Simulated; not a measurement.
Computed properties of TiSb

```
Ti Sb
1.0
     4.10330    0.00000    0.00000
    -2.05165    3.55356    0.00000
     0.00000    0.00000    6.28360
Ti Sb
2 2
Cartesian
  0.0000 0.0000 0.0000
  0.0000 0.0000 3.1418
  0.0000 2.3690 1.5709
  2.0516 1.1845 4.7127
```

Atoms are numbered in the order listed.

The geometry is COD entry 1531830, unchecked; take it as a test cell.

Spin–orbit coupling is left out, though it moves levels of the heavy atoms by tenths of an eV or more.

All numbers are computed: DFT, PBE, all-electron LAPW, scalar-relativistic; DFT, PBE, PAW with the program's default frozen-core files, scalar-relativistic.

For LAPW: a Γ-centred 12×12×7 k mesh, Fermi–Dirac smearing of 0.03 eV, basis error target 1 meV/atom, no spin polarisation. PAW takes a cutoff of 420 eV at this cell. The runs share mesh, smearing and spin set-up. Values come from LAPW unless marked.

```yaml
Pressure_at_this_cell: -2.63 GPa
Band_gap: none at this level of theory (metallic, semimetallic, or a small gap that the functional closes)
Stress_xx_yy_zz_compression_positive: -2.50, -2.50, -2.89 GPa
Density_of_states_at_the_Fermi_level_0.2_eV_bin: 3.69 states/eV per cell
Löwdin_charges_with_0.23_e_of_the_cell_spilling_out_of_the_atomic_basis_so_their_sizes_and_signs_hang_on_that_basis: Ti1 0.54, Sb3 -0.43 e
Bader_charges_from_the_PAW_run: Ti1 +1.16, Sb3 -1.16 e
Volume_per_atom: 22.91 Å³
```

Of two timed runs behind this (inputs of 4 atoms), the shorter took 46 s of wall time and the longer 1.8 min, on one thread (processor not recorded). The program was a development build.
